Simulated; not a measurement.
Perturbing In₂O₃

Base: a COD entry, its atoms then relaxed with PBE in this cell.

```
CELL_PARAMETERS angstrom
2.74350 1.58396 4.83667
-2.74350 1.58396 4.83667
0.00000 -3.16792 4.83667
ATOMIC_POSITIONS crystal
In 0.35792 0.35792 0.35792
In 0.14208 0.14208 0.14208
In 0.64208 0.64208 0.64208
In 0.85792 0.85792 0.85792
O 0.54592 0.95408 0.25000
O 0.25000 0.54592 0.95408
O 0.95408 0.25000 0.54592
O 0.45408 0.04592 0.75000
O 0.75000 0.45408 0.04592
O 0.04592 0.75000 0.45408
```

Atom numbers follow the list; atoms alike are taken as one site, whose name carries the number of the first.

Method: Kohn–Sham DFT, PBE, plane waves and PAW, scalar-relativistic, 420 eV cutoff, Γ-centred 7×7×7 k-points, Fermi–Dirac smearing 0.02 eV.

(1) Variant: z compressed by 2 %, ions relaxed. What happens to the gradients (10²¹ V/m²)?

Results:

(1) 

```json
{"site": "In", "atoms": "1, 2, 3, 4", "V_zz base": "4.81", "η base": "0.00", "V_zz variant": "5.84", "η variant": "0.00"}
{"site": "O", "atoms": "5, 6, 7, 8, 9, …", "V_zz base": "-4.41", "η base": "0.56", "V_zz variant": "-4.28", "η variant": "0.46"}
```

The largest change of V_zz is on In, from 4.81 to 5.84. In per cent, |V_zz| changes by +21 on In, -3 on O (all sites that start above 0.5).

Without spin–orbit coupling (the program notes it for In) the gradients can shift by some per cent, and by up to a factor of two, as the program warns.
For the base: At this cell the PBE pressure is 8 GPa, so with PBE the cell would grow if it were relaxed.
For the variant: At this changed cell the PBE pressure is 12 GPa.

Of two timed runs behind this (inputs of 10 atoms), the shorter took 12 s of wall time and the longer 14 s, on 4 threads of Arm Neoverse V2. Launch command: `dft run input.yaml --threads 4 --pin off --max-ram 8192MiB --backend cpu --events-out ev --progress --plain --runs-dir out`. The hosts were shared with other jobs. The program was a development build.
